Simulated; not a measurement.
The following input was run with an electronic-structure code.

```yaml
crystal:
  lattice:
    - [3.8927720219, 0.0, 0.0]
    - [-1.9463860109, 3.3712394621, 0.0]
    - [0.0, 0.0, 5.5277298128]
  atoms:
    - { symbol: Sn, position: [0.3333333333, 0.6666666667, 0.25] }
    - { symbol: Sn, position: [0.6666666667, 0.3333333333, 0.75] }
    - { symbol: Ir, position: [0.0, 0.0, 0.0] }
    - { symbol: Ir, position: [0.0, 0.0, 0.5] }
basis:
  ecutwfc: 420
kpoints:
  mp_grid: { grid: [12, 12, 8] }
hamiltonian:
  xc: pbe
scf:
  occupations: { method: gaussian, width: 0.1 }
output:
  forces: true
  stress: true
  eigenvalues: true
relax:
  adjacent_minimum: "off"
  f_tol: 0.01
  max_steps: 30
  cell: { stress_tol: 0.1, fix: [volume] }
```

Command:
```bash
dft run input.yaml --threads 1 --pin off --max-ram 2560MiB --backend cpu --events-out ev --progress --plain --runs-dir out
```

These are results of DFT PBE, scalar-relativistic, plane waves, PAW, not measurements.

Part of what the program printed, abridged:

```
Pseudopotentials: kind: paw
Pseudopotential: Sn, paw, valence charge 14, recommended cutoff 420 eV (normal)
Pseudopotential: Ir, paw, valence charge 17, recommended cutoff 420 eV (normal)
Functional definition: PBE
Crystal: 4 atoms, lattice volume = 72.543 Å³
Basis set: ecut = 420 eV, 1459 PW (Γ), exchange–correlation on 54×54×80 points (8 copies of the dense FFT grid, shifted against one another)
Bands: 38, of which v1, the nominal top of the filled ones, is band 31 counted from 1 (30 counted from 0)
Symmetry: 24 space group operations
Space group: P63/mmc (ITA 194), of the structure as read, at distance tolerance 4.2e-5 Å
k-points: 95 of 1152
Initial density: superposition of atomic densities (neutral atoms: chi_scale 0, normalization atom), corrected by the library's trained network
Initial wavefunctions: pseudopotential atomic-orbital guess
Functional: x = pbe(κ = 0.804, μ = 0.21951497), c = pbe(β = 0.06672455)
SCF iter   1: F=—  HF=-35919.485719 eV  |F-HF|=—  |Δ(HF+E_count)|=         —  Δρ=3.85e-3  dr2=8.64e-3  ethr=1.77e-3  ⟨swp⟩=6.3  Hψ=14253  notcnv=0  defer=15
SCF iter   2: F=—  HF=-35919.484798 eV  |F-HF|=—  |Δ(HF+E_count)|=   9.21e-4  Δρ=2.09e-3  dr2=2.64e-3  ethr=1.39e-5  ⟨swp⟩=2.1  Hψ=4974  notcnv=0  defer=20
SCF iter   3: F=—  HF=-35919.484495 eV  |F-HF|=—  |Δ(HF+E_count)|=   3.03e-4  Δρ=2.71e-4  dr2=7.47e-5  ethr=4.26e-6  ⟨swp⟩=2.0  Hψ=4453  notcnv=0  defer=20
SCF iter   4: F=—  HF=-35919.484476 eV  |F-HF|=—  |Δ(HF+E_count)|=   1.89e-5  Δρ=6.59e-5  dr2=4.02e-6  ethr=1.21e-7  ⟨swp⟩=2.0  Hψ=4520  notcnv=0  defer=20
SCF iter   5: F=—  HF=-35919.484475 eV  |F-HF|=—  |Δ(HF+E_count)|=   7.65e-7  Δρ=1.50e-5  dr2=1.03e-7  ethr=6.48e-9  ⟨swp⟩=2.1  Hψ=5348  notcnv=0  defer=20
SCF iter   6: F=-35919.484475 eV  HF=-35919.484475 eV  |F-HF|=2.41e-9  |Δ(HF+E_count)|=   2.13e-9  Δρ=4.62e-6  dr2=1.28e-8  ethr=1.61e-10  ⟨swp⟩=8.3  Hψ=14722  notcnv=0
SCF 1 converged in 6 iterations: F = -35919.484475 eV  dr2 = 1.28e-8
relax step   1: F+E_penalty+E_count = -35919.48447525 eV  Δ(F+E_penalty+E_count) = +0.000e0 eV  max|allowed force component| = 9.830e-17 eV/Å  Δτ_max = 0.0000 Å  P = +18.244 GPa  Ω = 72.543 Å³  fix = [volume]  reactions: volume +18.244 GPa (6 SCF iters, dr2 threshold 1.00e-7 eV, accepted)
Initial density: handed on by an earlier stage of this run
Initial wavefunctions: those handed on with the density
SCF iter   1: F=—  HF=-35919.484888 eV  |F-HF|=—  |Δ(HF+E_count)|=         —  Δρ=8.96e-4  dr2=6.14e-4  ethr=1.07e-6  ⟨swp⟩=2.2  Hψ=19374  notcnv=0
SCF iter   2: F=—  HF=-35919.484751 eV  |F-HF|=—  |Δ(HF+E_count)|=   1.38e-4  Δρ=5.48e-4  dr2=2.77e-4  ethr=9.90e-7  ⟨swp⟩=1.0  Hψ=3610  notcnv=0
SCF iter   3: F=—  HF=-35919.484624 eV  |F-HF|=—  |Δ(HF+E_count)|=   1.27e-4  Δρ=1.07e-4  dr2=7.37e-6  ethr=4.46e-7  ⟨swp⟩=2.0  Hψ=4814  notcnv=0
SCF iter   4: F=—  HF=-35919.484623 eV  |F-HF|=—  |Δ(HF+E_count)|=   1.11e-6  Δρ=2.26e-5  dr2=4.07e-7  ethr=1.19e-8  ⟨swp⟩=2.6  Hψ=5601  notcnv=0
SCF iter   5: F=-35919.484623 eV  HF=-35919.484623 eV  |F-HF|=5.89e-9  |Δ(HF+E_count)|=   3.73e-8  Δρ=5.86e-6  dr2=1.82e-8  ethr=6.56e-10  ⟨swp⟩=2.7  Hψ=6140  notcnv=0
SCF iter   6: F=-35919.484623 eV  HF=-35919.484623 eV  |F-HF|=3.35e-10  |Δ(HF+E_count)|=   8.41e-9  Δρ=1.72e-6  dr2=1.76e-9  ethr=2.94e-11  ⟨swp⟩=2.0  Hψ=10171  notcnv=0
SCF 2 converged in 6 iterations: F = -35919.484623 eV  dr2 = 1.76e-9
relax step   2: F+E_penalty+E_count = -35919.48462275 eV  Δ(F+E_penalty+E_count) = -1.475e-4 eV  max|allowed force component| = 6.014e-17 eV/Å  Δτ_max = 0.0000 Å  P = +17.969 GPa  Ω = 72.543 Å³  energy of the carried Pulay correction = -4.718e-6 eV  fix = [volume]  reactions: volume +17.969 GPa (6 SCF iters, dr2 threshold 4.00e-7 eV, accepted)
SCF iter   1: F=—  HF=-35919.485575 eV  |F-HF|=—  |Δ(HF+E_count)|=         —  Δρ=4.29e-4  dr2=1.41e-4  ethr=9.41e-8  ⟨swp⟩=3.0  Hψ=17744  notcnv=0
SCF iter   2: F=—  HF=-35919.485537 eV  |F-HF|=—  |Δ(HF+E_count)|=   3.80e-5  Δρ=2.58e-4  dr2=6.16e-5  ethr=9.41e-8  ⟨swp⟩=2.0  Hψ=5464  notcnv=0
SCF iter   3: F=—  HF=-35919.485511 eV  |F-HF|=—  |Δ(HF+E_count)|=   2.51e-5  Δρ=4.85e-5  dr2=1.89e-6  ethr=5.88e-8  ⟨swp⟩=2.0  Hψ=6368  notcnv=0
SCF iter   4: F=-35919.485511 eV  HF=-35919.485511 eV  |F-HF|=1.80e-9  |Δ(HF+E_count)|=   5.14e-7  Δρ=8.87e-6  dr2=4.13e-8  ethr=1.80e-9  ⟨swp⟩=2.1  Hψ=5258  notcnv=0
SCF iter   5: F=-35919.485511 eV  HF=-35919.485511 eV  |F-HF|=4.29e-10  |Δ(HF+E_count)|=   8.27e-9  Δρ=2.90e-6  dr2=4.58e-9  ethr=3.95e-11  ⟨swp⟩=2.0  Hψ=5631  notcnv=0
SCF iter   6: F=-35919.485511 eV  HF=-35919.485511 eV  |F-HF|=1.67e-10  |Δ(HF+E_count)|=   1.34e-9  Δρ=6.93e-7  dr2=2.38e-10  ethr=4.37e-12  ⟨swp⟩=1.4  Hψ=9756  notcnv=0
SCF 3 converged in 6 iterations: F = -35919.485511 eV  dr2 = 2.38e-10
relax step   3: F+E_penalty+E_count = -35919.48551099 eV  Δ(F+E_penalty+E_count) = -8.882e-4 eV  max|allowed force component| = 2.429e-17 eV/Å  Δτ_max = 0.0000 Å  P = +18.097 GPa  Ω = 72.543 Å³  energy of the carried Pulay correction = -2.460e-6 eV  fix = [volume]  reactions: volume +18.097 GPa (6 SCF iters, dr2 threshold 4.00e-7 eV, accepted)
Initial wavefunctions: pseudopotential atomic-orbital guess (no wavefunctions were taken with the density)
SCF iter   1: F=—  HF=-35919.485510 eV  |F-HF|=—  |Δ(HF+E_count)|=         —  Δρ=5.10e-5  dr2=4.84e-8  ethr=1.62e-8  ⟨swp⟩=4.0  Hψ=25054  notcnv=0
SCF iter   2: F=—  HF=-35919.485511 eV  |F-HF|=—  |Δ(HF+E_count)|=   6.69e-7  Δρ=2.59e-5  dr2=1.26e-8  ethr=7.81e-11  ⟨swp⟩=2.0  Hψ=6103  notcnv=0
SCF iter   3: F=-35919.485513 eV  HF=-35919.485513 eV  |F-HF|=1.46e-11  |Δ(HF+E_count)|=   2.19e-6  Δρ=3.76e-7  dr2=4.66e-11  ethr=2.03e-11  ⟨swp⟩=1.9  Hψ=3885  notcnv=0
SCF iter   4: F=-35919.485513 eV  HF=-35919.485513 eV  |F-HF|=1.46e-11  |Δ(HF+E_count)|=  2.18e-11  Δρ=7.92e-8  dr2=3.58e-12  ethr=1.00e-12  ⟨swp⟩=1.0  Hψ=3612  notcnv=0
SCF iter   5: F=-35919.485513 eV  HF=-35919.485513 eV  |F-HF|=0.00e0  |Δ(HF+E_count)|=  7.28e-12  Δρ=2.81e-8  dr2=5.87e-13  ethr=1.00e-12  ⟨swp⟩=1.0  Hψ=3610  notcnv=0
SCF iter   6: F=-35919.485513 eV  HF=-35919.485513 eV  |F-HF|=7.28e-12  |Δ(HF+E_count)|=  1.46e-11  Δρ=1.14e-8  dr2=9.67e-14  ethr=1.00e-12  ⟨swp⟩=1.0  Hψ=3610  notcnv=0
SCF iter   7: F=-35919.485513 eV  HF=-35919.485513 eV  |F-HF|=2.18e-11  |Δ(HF+E_count)|=  7.28e-12  Δρ=2.88e-9  dr2=5.07e-15  ethr=1.00e-12  ⟨swp⟩=2.0  Hψ=8666  notcnv=0
SCF 4 converged in 7 iterations: F = -35919.485513 eV  dr2 = 5.07e-15
SCF converged after 7 iterations
Free energy (F): -35919.485513 eV
Harris-Foulkes:  -35919.485513 eV  (|F-HF|=2.18e-11)
Internal energy: -35919.478000 eV  (E = F + TS)
E sigma→0 (E₀):  -35919.481757 eV
Entropy (-TS):   -0.007513 eV (-1.878 meV/atom)
Fermi energy:    17.924754 eV
--- Per-component energies (eV) ---
  E_band       = -359.368430
  E_kinetic    = 1636.770368
  E_local      = -4264.674124  (includes V_loc(G=0)·N_el)
  E_nonlocal   = 86.435117
  E_hartree    = 2084.827486
  E_xc         = -1304.086445
  E_vxc        = -797.206941  (∫ρ·V_xc dr)
  E_paw        = -26729.965716  (= ΣΔE_a)
  E_vpaw       = -1190.347970  (= ΣTr[D̂ρ^β])
  E_aug_tail   = 0.000146  (compensation charges beyond the density's cutoff)
  E_ewald      = -7428.784833
  E_smearing   = -0.007513  (= −TS)
--- Forces (eV/Å), atoms counted from 1 ---
  atom   1  Sn     0.00000000     0.00000000     0.00000000
  atom   2  Sn     0.00000000     0.00000000     0.00000000
  atom   3  Ir     0.00000000     0.00000000     0.00000000
  atom   4  Ir     0.00000000     0.00000000     0.00000000
--- Stress (GPa, compression-positive) ---
       18.098145       0.000000       0.000000
        0.000000      18.098145       0.000000
        0.000000       0.000000      18.094222
  P = ⅓ Tr σ = 18.0968 GPa (180.968 kbar)
--- Band table (eV; the first three rows and the last of 95) ---
  k-point 0: bands = ["-73.5827", "-73.5658", "-30.8081", "-30.5334", "-30.5334", "-30.4985", "-30.4985", "-30.4588", "-3.3678", "-3.3678", "-3.2995", "-3.2995", "-3.2682", "-3.2681", "-3.2592", "-3.2592", "-3.2375", "-3.2375", "6.2979", "11.3490", "11.5575", "13.3370", "13.3466", "13.3466", "14.8796", "14.8796", "15.7855", "15.7855", "17.2823", "17.2823", "20.6900", "20.9733", "20.9733", "22.9234", "23.2276", "25.5866", "25.5866", "25.5992"]
  k-point 1: bands = ["-73.5821", "-73.5664", "-30.7950", "-30.5321", "-30.5321", "-30.4998", "-30.4998", "-30.4724", "-3.3631", "-3.3631", "-3.2983", "-3.2983", "-3.2680", "-3.2679", "-3.2604", "-3.2604", "-3.2422", "-3.2422", "6.3903", "10.3613", "12.5773", "13.4200", "13.4200", "13.4399", "14.9363", "14.9363", "15.6714", "15.6714", "17.0836", "17.0836", "20.3479", "21.2658", "21.2658", "22.7962", "23.1216", "25.4882", "25.4882", "25.6948"]
  k-point 2: bands = ["-73.5803", "-73.5683", "-30.7578", "-30.5283", "-30.5283", "-30.5109", "-30.5036", "-30.5036", "-3.3500", "-3.3500", "-3.2954", "-3.2954", "-3.2676", "-3.2675", "-3.2641", "-3.2641", "-3.2551", "-3.2551", "6.6641", "9.3619", "13.6101", "13.6355", "13.6355", "13.7288", "15.1038", "15.1038", "15.3537", "15.3537", "16.6436", "16.6436", "19.7027", "21.7968", "21.9777", "21.9777", "23.5376", "25.1434", "25.1434", "25.9927"]
  k-point 94: bands = ["-73.5741", "-73.5741", "-30.6342", "-30.6342", "-30.5234", "-30.5234", "-30.5214", "-30.5214", "-3.3248", "-3.3248", "-3.3107", "-3.3107", "-3.2576", "-3.2576", "-3.2503", "-3.2503", "-3.2167", "-3.2167", "10.0276", "10.0276", "12.9720", "12.9720", "13.3890", "13.3890", "14.5992", "14.5992", "15.8183", "15.8183", "15.8862", "15.8862", "18.1893", "18.1893", "18.2476", "18.2476", "25.2466", "25.2466", "26.7008", "26.7008"]
--- Relaxed structure (3 steps of the walk, 3 accepted, 1 SCFs on fresh bases) ---
  F+E_penalty+E_count = -35919.48551334 eV   max|allowed force component| = 2.544e-17 eV/Å   (the final SCF, on the basis selected at the relaxed cell)
  cell:  # Å, volume = 72.5430 Å³
    - [3.88466827, 0.0, 0.0]
    - [-1.94233413, 3.36422140, 0.0]
    - [0.0, 0.0, 5.55081650]
  atoms:
    - { symbol: Sn, position: [0.33333333, 0.66666666, 0.24999999] }
    - { symbol: Sn, position: [0.66666666, 0.33333333, 0.74999999] }
    - { symbol: Ir, position: [0.0, 0.0, 0.0] }
    - { symbol: Ir, position: [0.0, 0.0, 0.49999999] }
```

The relaxation met its thresholds.

The run took 26 s on 1 thread of Intel(R) Xeon(R) 6975P-C (Granite Rapids) (shared host), peak memory 0.55 GiB.

Spin–orbit coupling is left out, which can shift energies with elements as heavy as these.